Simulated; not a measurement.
**InPt3 (Yixunite) under changes of volume**

One of the cells (15.856 Å³/atom); the others are scaled copies at fixed shape and fractional positions:

```
Pt In
1.0
     3.98800    0.00000    0.00000
     0.00000    3.98800    0.00000
     0.00000    0.00000    3.98800
Pt In
3 1
Direct
  0.50000 0.00000 0.50000
  0.00000 0.50000 0.50000
  0.50000 0.50000 0.00000
  0.00000 0.00000 0.00000
```

* Program: an electronic-structure code
* Functional: LDA
* Potentials or basis: built-in PAW
* Cutoff: 420 eV (not typed: the program's choice for these potentials)
* k mesh: 7 × 7 × 7
* Occupations: fermi-dirac, width 0.05 eV
* Spin: no spin polarisation

```csv
volume (Å³/atom),energy over the lowest point (meV/atom),pressure (GPa)
14.905,24.41,12.2
15.222,?,?
15.539,0.00,0.7
15.856,3.61,-4.1
16.174,16.09,-8.3
16.491,36.36,-12.0
16.808,63.47,-15.2
```

Problem. What does the run at 15.222 Å³/atom give?

Solution. Energy over the lowest point 6.48 meV/atom; pressure 6.1 GPa.

Worked out: A Birch-Murnaghan fit of order 3 (a polynomial in V^(-2/3)) to the other rows has its minimum at 15.58 Å³/atom with B0 = V·E''(V) = 246 GPa and B' = 5.3. It gives 6.49 meV/atom at 15.222 Å³/atom, against the run's 6.48, and -dE/dV = 6.0 GPa, against 6.1.

Energies are extrapolated to zero smearing.

Caveats: the PAW data sets come from PBE, with cores solved anew for the run's functional, which leaves a small shift of forces and pressure.

Run times: 7 timed runs behind this (LDA single point; inputs of 4 atoms) took 1.3 to 2.1 s of wall time each (median 1.6 s), on 2 threads of AMD EPYC 7R43 (Zen 3). Launch command: `dft run input.yaml --threads 2 --pin off --max-ram 5632MiB --backend cpu --events-out ev --progress --plain --runs-dir out`. The hosts were shared, so the times are rough. The program was a development build.
